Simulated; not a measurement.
# HfC: a listed cell, distorted in several ways

How do energy, forces, pressure and gap of HfC change under further strains and shifts, swapped elements, distortions that keep the symmetry? Each case is one self-consistent run.

Method: DFT PBE, scalar-relativistic, plane waves, PAW.

3 further runs of the same task are left out: 3 that didn't finish.

## 1. Starting point

It takes space group P6_3/mmc (No. 194, hexagonal). The conventional cell has a = 3.343 Å, b = 3.343 Å, c = 5.203 Å, α = 90.00°, β = 90.00°, γ = 120.00°. Hf (site symmetry -6m2) has 6 C at 2.33 Å as nearest neighbours. C (site symmetry -3m) has 6 Hf at 2.33 Å as nearest neighbours.

As a file:

```cif
data_structure
_symmetry_space_group_name_H-M 'P6_3/mmc'
_symmetry_Int_Tables_number 194
_cell_length_a 3.3429
_cell_length_b 3.3429
_cell_length_c 5.2027
_cell_angle_alpha 90.000
_cell_angle_beta 90.000
_cell_angle_gamma 120.000
_cell_volume 50.35
loop_
_atom_site_label
_atom_site_type_symbol
_atom_site_symmetry_multiplicity
_atom_site_Wyckoff_symbol
_atom_site_fract_x
_atom_site_fract_y
_atom_site_fract_z
_atom_site_occupancy
Hf1 Hf 2 c 0.66667 0.33333 0.75000 1
C1 C 2 a 0.00000 0.00000 0.00000 1
```

The structure comes from the Materials Project (structure only).

## 2. A distortion that keeps the symmetry

What differs from the listed cell: strain xx, yy, zz, yz, xz, xy = +2.0, +2.0, +3.5, +0.0, +0.0, +0.0 %.

input.yaml reads:

```yaml
crystal:
  lattice:
    - [3.4104922333, 0.0, 0.0]
    - [-1.7052461166, 2.9535729135, 0.0]
    - [0.0, 0.0, 5.3860056142]
  atoms:
    - { symbol: Hf, position: [0.6666666667, 0.3333333333, 0.75] }
    - { symbol: Hf, position: [0.3333333333, 0.6666666667, 0.25] }
    - { symbol: C, position: [0.0, 0.0, 0.0] }
    - { symbol: C, position: [0.0, 0.0, 0.5] }
basis:
  ecutwfc: 420
kpoints:
  mp_grid: { grid: [15, 15, 8] }
hamiltonian:
  xc: pbe
scf:
  occupations: { method: gaussian, width: 0.1 }
output:
  forces: true
  stress: true
  eigenvalues: true
  write_density: true
  write_potential: true
  elf: true
  volumetric_format: npy
```

Launch:

```
$ dft run input.yaml --threads 1 --pin off --max-ram 1331MiB --backend cpu --events-out ev --progress --plain --runs-dir out
```

## 3. A distortion of lower symmetry

input.yaml reads:

```yaml
crystal:
  lattice:
    - [3.4149382452, 0.0018385763, 0.0]
    - [-1.7058768688, 2.9546801302, 0.0]
    - [0.0, 0.0, 5.2351789354]
  atoms:
    - { symbol: Hf, position: [0.6957894755, 0.3499203267, 0.75] }
    - { symbol: Hf, position: [0.3042105245, 0.6541308511, 0.25] }
    - { symbol: C, position: [0.0, -0.0020255889, 0.0] }
    - { symbol: C, position: [0.0, -0.0020255889, 0.5] }
basis:
  ecutwfc: 420
kpoints:
  mp_grid: { grid: [12, 12, 8] }
hamiltonian:
  xc: pbe
scf:
  occupations: { method: gaussian, width: 0.1 }
output:
  forces: true
  stress: true
  eigenvalues: true
  populations: true
  write_density: true
  write_potential: true
  elf: true
  volumetric_format: npy
```

## 4. A distortion that keeps the symmetry

input.yaml reads:

```yaml
crystal:
  lattice:
    - [3.3744561373, 0.0, 0.0]
    - [-1.6872280686, 2.9223647389, 0.0]
    - [0.0, 0.0, 5.0957982273]
  atoms:
    - { symbol: Hf, position: [0.6666666667, 0.3333333333, 0.75] }
    - { symbol: Hf, position: [0.3333333333, 0.6666666667, 0.25] }
    - { symbol: C, position: [0.0, 0.0, 0.0] }
    - { symbol: C, position: [0.0, 0.0, 0.5] }
basis:
  ecutwfc: 420
kpoints:
  mp_grid: { grid: [15, 15, 8] }
hamiltonian:
  xc: pbe
scf:
  occupations: { method: gaussian, width: 0.1 }
output:
  forces: true
  stress: true
  eigenvalues: true
  write_density: true
  write_potential: true
  elf: true
  volumetric_format: npy
```

## 5. Substitution of an element, cell strained: C → Si, first probe

input.yaml reads:

```yaml
crystal:
  lattice:
    - [3.6219322403, 0.0, 0.0]
    - [-1.8109661201, 3.1366853309, 0.0]
    - [0.0, 0.0, 5.8061823934]
  atoms:
    - { symbol: Hf, position: [0.6666666667, 0.3333333333, 0.75] }
    - { symbol: Hf, position: [0.3333333333, 0.6666666667, 0.25] }
    - { symbol: Si, position: [0.0, 0.0, 0.0] }
    - { symbol: Si, position: [0.0, 0.0, 0.5] }
basis:
  ecutwfc: 420
kpoints:
  mp_grid: { grid: [6, 6, 4] }
hamiltonian:
  xc: pbe
scf:
  occupations: { method: gaussian, width: 0.1 }
output:
  forces: true
  stress: true
  eigenvalues: true
```

## 6. Substitution of an element, cell strained: C → Si

Changes to input.yaml since step 5:

```diff
@@ -13,3 +13,3 @@
 kpoints:
-  mp_grid: { grid: [6, 6, 4] }
+  mp_grid: { grid: [15, 15, 8] }
 hamiltonian:
@@ -22 +22,5 @@
   eigenvalues: true
+  write_density: true
+  write_potential: true
+  elf: true
+  volumetric_format: npy
```

What does the calculation give? Wanted: for each run, case; energy; pressure; largest force.

The runs gave:

```
step                                               case  energy (meV/atom)  pressure (GPa)  largest force (eV/Å)  gap on the mesh (eV)
                               listed cell, run earlier                  0            -0.8                  0.00                  0.00
   2               a distortion that keeps the symmetry              +51.2           -15.3                  0.00                  0.00
   3                     a distortion of lower symmetry             +51.2*            -9.9                  1.10                  0.00
   4               a distortion that keeps the symmetry               +8.8            -0.6                  0.00                  0.00
   6  substitution of an element, cell strained: C → Si                n/a            23.7                  0.00                  0.00
```

Energies are counted from the listed cell, with the smearing taken to zero; a star marks another k mesh, which can shift energies by itself, so starred rows don't rank against the others. Other atoms or functionals have another zero of energy (n/a). A gap of 0.00 means none on the mesh at this level.

The listed cell carries -0.8 GPa and forces up to 0.00 eV/Å at this level, so it is close to this functional's equilibrium. The comparable points lie above the listed cell. The costliest is step 2, at 51 meV/atom. Among the distorted cells of the listed formula and level the largest force, 1.10 eV/Å, comes in step 3, shared by 2 atoms. The distorted cells of the listed formula and level show no gap on the mesh. The runs treat Hf without spin-orbit coupling.

Timing: 8 timed runs behind this (inputs of 4 atoms; 2 unconverged or failed) lasted 1.6 to 53 s of wall time each (median 13 s), on one thread (processor not recorded). The program was a development build.
